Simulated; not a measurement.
# ZrO₂: a vibration from a frozen displacement

These are results of DFT r2SCAN, scalar-relativistic, plane waves, PAW, not measurements. The runs took a 500 eV cutoff, a Γ-centred 8×8×8 mesh and Gaussian smearing (0.05 eV). No spin polarisation. Energies are free energies at this smearing, counted from the undisturbed cell; pressure is positive in compression.

Reference structure (as given, not relaxed at this level; it stands at 3.0 GPa; this fluorite-type form isn't the usual structure):

```xyz
3
Lattice="0.0000 2.5350 2.5350 2.5350 0.0000 2.5350 2.5350 2.5350 0.0000" Properties=species:S:1:pos:R:3 pbc="T T T"
Zr    0.0000    0.0000    0.0000
O     1.2675    1.2675    1.2675
O     3.8025    3.8025    3.8025
```

Every Zr atom is moved by x along the Cartesian unit vector (0.707, 0.707, 0.000); the cell and all other atoms stay fixed. The cell's volume is 32.58 Å³; the moved atoms weigh 91.224 u together and the others 31.998 u. Some rows repeat others by symmetry and weren't run.

| x (Å) | ΔE (meV/cell) | total force on the moved atoms along the move (eV/Å) | pressure (GPa) |
| --- | --- | --- | --- |
| -0.1000 | 29.69 | 0.6180 | 4.1324 |
| -0.0875 | 22.52 | 0.5309 | 3.8665 |
| -0.0750 | 16.40 | 0.4477 | 3.6369 |
| -0.0625 | 11.31 | 0.3678 | 3.4431 |
| -0.0500 | 7.19 | 0.2909 | 3.2849 |
| -0.0375 | 4.03 | 0.2161 | 3.1622 |
| -0.0250 | 1.78 | 0.1431 | 3.0746 |
| -0.0125 | 0.45 | 0.0713 | 3.0221 |
| 0.0000 | 0.00 | 0.0000 | 3.0046 |
| 0.0125 | 0.45 | -0.0713 | 3.0221 |
| 0.0250 | 1.78 | -0.1431 | 3.0746 |
| 0.0375 | 4.03 | -0.2161 | 3.1622 |
| 0.0500 | 7.19 | -0.2909 | 3.2849 |
| 0.0625 | 11.31 | -0.3678 | 3.4431 |
| 0.0750 | 16.40 | -0.4477 | 3.6369 |
| 0.0875 | 22.52 | -0.5309 | 3.8665 |
| 0.1000 | 29.69 | -0.6180 | 4.1324 |

What frequency belongs to this motion?

The force constant is k = −dF/dx = 5.702 eV/Å², from the parabola through x = -0.0125, 0 and 0.0125. In every cell the moved atoms swing against the rest, so the mass is μ = m₁m₂/(m₁ + m₂) = 23.689 u, and ν̃ = 521.5 cm⁻¹ × √(|k|/μ) = 256 cm⁻¹, at this cell's pressure of 3.0 GPa. To first order in x, and within 1 %, the force on every atom lies along the move and, within each of the two groups, in proportion to the atom's mass, so this is itself a mode at the zone centre of this cell, taken without macroscopic field (the transverse frequency in a polar insulator).

How far does the harmonic law reach?

At x = -0.100 Å, kx²/2 = 28.51 meV against the computed 29.69 meV (+4.2 %): the well is still close to harmonic there.

Run times: 9 of the runs behind this (r2SCAN single point; inputs of 3 atoms) took 6.6 to 9.6 s of wall time each (median 8 s), on one thread of Intel Xeon at 2.5 GHz (Skylake/Cascade Lake) or Intel Xeon at 2.7 GHz. Launch command: `dft run input.yaml --threads 1 --pin off --max-ram 2560MiB --backend cpu --events-out ev --progress --plain --runs-dir out`. The hosts were shared, so the times are rough. The program was a development build.
